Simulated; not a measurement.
# Two states of MnPtF$_{6}$

```xyz
8
Lattice="2.5502 1.4724 4.7530 -2.5502 1.4724 4.7530 0.0000 -2.9447 4.7530" Properties=species:S:1:pos:R:3 pbc="T T T"
F    -1.0456   -1.2603    8.3653
F     1.6143   -0.2753    8.3653
F    -0.5687    1.5357    8.3653
F     1.0456    1.2603    5.8937
F    -1.6143    0.2753    5.8937
F     0.5687   -1.5357    5.8937
Pt    0.0000    0.0000    0.0000
Mn    0.0000    0.0000    7.1295
```

Method: r2SCAN, with U_eff = 3.81 eV on Mn d (all-electron-ortho-atomic projectors); PAW, plane waves to 500 eV, 4×4×4 Γ-centred mesh, fermi-dirac occupations (width 0.0138 eV), atoms fixed.

State A: no moments (no spin polarisation). State B: Mn8 up (collinear spin).

Q: Which state is lower, and how do they differ?

A: State B is lower by 660.6 meV an atom at zero smearing.

```json
{"state": "A", "free energy (meV/atom)": "660.1", "largest moment in a small sphere (μB)": "0.00", "net moment (μB/cell)": "0.00", "gap on mesh (eV)": "metal", "pressure (GPa)": "3.4", "largest force (eV/Å)": "1.91"}
{"state": "B", "free energy (meV/atom)": "0.0", "largest moment in a small sphere (μB)": "4.20", "net moment (μB/cell)": "5.00", "gap on mesh (eV)": "2.81", "pressure (GPa)": "9.6", "largest force (eV/Å)": "0.89"}
```

Origin: a database entry at a rescaled volume. Caveats: no spin-orbit coupling, which can shift this gap by tenths of an eV; the state breaks the symmetry of the cell; odd electron count without spin polarisation, so a magnetic state may lie lower; the Fermi level lies in a narrow band between gaps, which spin or distortion may split; the k mesh is coarse if the cell is a metal; atoms or cell far from equilibrium.

Of two timed runs behind this (inputs of 8 atoms), the shorter took 75 s of wall time and the longer 1.8 min, on one thread (processor not recorded). The program was a development build.
